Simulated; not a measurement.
Input and command of a plane-wave DFT calculation:

```yaml
crystal:
  lattice:
    - [0.0, 2.76545781, 6.825388255]
    - [2.84464048, 0.0, 6.825388255]
    - [2.84464048, 2.76545781, 0.0]
  atoms:
    - { symbol: K, position: [0.5, 0.5, 0.5] }
    - { symbol: Fe, position: [0.25, 0.25, 0.25], spin: 3.39 }
    - { symbol: Fe, position: [0.75, 0.75, 0.75], spin: 3.39 }
    - { symbol: Se, position: [0.1312106221, 0.1312106221, 0.8687893779], spin: 0.15 }
    - { symbol: Se, position: [0.8687893779, 0.8687893779, 0.1312106221], spin: 0.15 }
basis:
  ecutwfc: 420
kpoints:
  mp_grid: { grid: [10, 10, 10] }
hamiltonian:
  xc: pbesol
scf:
  occupations: { method: gaussian, width: 0.1 }
output:
  forces: true
  stress: true
  eigenvalues: true
  populations: true
magnetization:
  spin_polarized: true
```

```bash
dft run input.yaml --threads 1 --pin off --max-ram 2560MiB --backend cpu --events-out ev --progress --plain --runs-dir out
```

Processor: Arm Neoverse V2, 1 thread, on a host shared with other jobs.

Q: Estimate time, memory and problem size.

A: About 2.8 min on 1 thread of Arm Neoverse V2, with other jobs on the host, peak memory 1.3 GiB. It solves 49 bands at 171 k points (the mesh reduced by the symmetry that the task leaves, which can be less than the crystal's) with about 2119 plane waves, in 14 SCF iterations.
